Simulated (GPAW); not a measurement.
Runs of GPAW 26.7.0 on CdS (Hawleyite). Symmetry: F-43m, No. 216, cubic system. Conventional cell: a = 5.833 Å, b = 5.833 Å, c = 5.833 Å, α = 90.00°, β = 90.00°, γ = 90.00°. Cd (site symmetry -43m) is surrounded by 4 S at 2.53 Å. Around S (site symmetry -43m) lie 4 Cd at 2.53 Å. 

```csv
task,level,potentials or basis,spin,cell,k mesh,optimizer,fmax,max steps,convergence,band path,gap on the mesh (eV),pressure (GPa),relaxed volume (Å³/atom)
relaxation of cell and atoms,PBEsol,"PAW data sets generated in the run's folder for this functional, pw",off,relaxed,8 × 8 × 8,BFGS,0.05 eV/Å,40,density=1e-05 forces=0.0001,-,(a),0.0,24.61
band structure,RPBE,"the program's PAW data sets (release 1.2.1) made for this functional, pw",off,as given,8 × 8 × 8,-,-,-,-,"GXWKGLUWLK,UX",1.31,(b),-
band structure,revPBE,"the program's PAW data sets (release 1.2.1) made for this functional, pw",off,as given,8 × 8 × 8,-,-,-,-,"GXWKGLUWLK,UX",1.26,4.2,-
band structure,PBEsol,"PAW data sets generated in the run's folder for this functional, pw","SOC, no magnetisation",as given,6 × 6 × 6,-,-,-,-,"GXWKGLUWLK,UX",0.97,(c),-
relaxation of cell and atoms,RPBE,"the program's PAW data sets (release 1.2.1) made for this functional, pw",off,relaxed,8 × 8 × 8,FIRE,0.05 eV/Å,60,density=1e-05 forces=0.0001,-,1.11,-0.3,27.14
relaxation of cell and atoms,LDA,"the program's PAW data sets (release 1.2.1) made for this functional, pw",off,relaxed,8 × 8 × 8,BFGS,0.01 eV/Å,100,density=1e-05 forces=0.0001,-,0.93,0.0,23.77
band structure,BLYP,"PAW data sets generated in the run's folder for this functional, pw",off,as given,8 × 8 × 8,-,-,-,-,"GXWKGLUWLK,UX",1.08,5.9,-
band structure,LDA,"the program's PAW data sets (release 1.2.1) made for this functional, pw",off,as given,8 × 8 × 8,-,-,-,-,"GXWKGLUWLK,UX",0.85,-2.7,-
```

Alike in all rows: cutoff (eV) 600; smearing fermi-dirac 0.05 eV.

Question: Fill in the values left out.

Answer: (a) 1.00; (b) 4.8; (c) -0.5.

Caveats: the real-space grid changes only in steps as the cell moves (some runs); spin-orbit coupling was added after a scalar SCF, so levels and gaps hold it while energy, forces, pressure and moments don't (some runs); this program's spin-orbit splittings come out too wide for heavy elements (some runs).

A k mesh can miss the band edges, and rows without SOC leave out spin-orbit coupling on Cd.

Runs at the PBE level aren't shown here.

Run times: 8 timed runs behind this (inputs of 2 atoms) took 45 to 91 s of wall time each (median 51 s), on one thread of Arm Neoverse V1. For example: PBEsol cell relaxation, 45 s; BLYP band structure, 48 s; LDA band structure, 50 s; RPBE band structure, 53 s; revPBE band structure, 61 s; RPBE cell relaxation, 91 s. The times give a sense of scale, and aren't a controlled comparison. The hosts were shared with other jobs, which can slow a run.
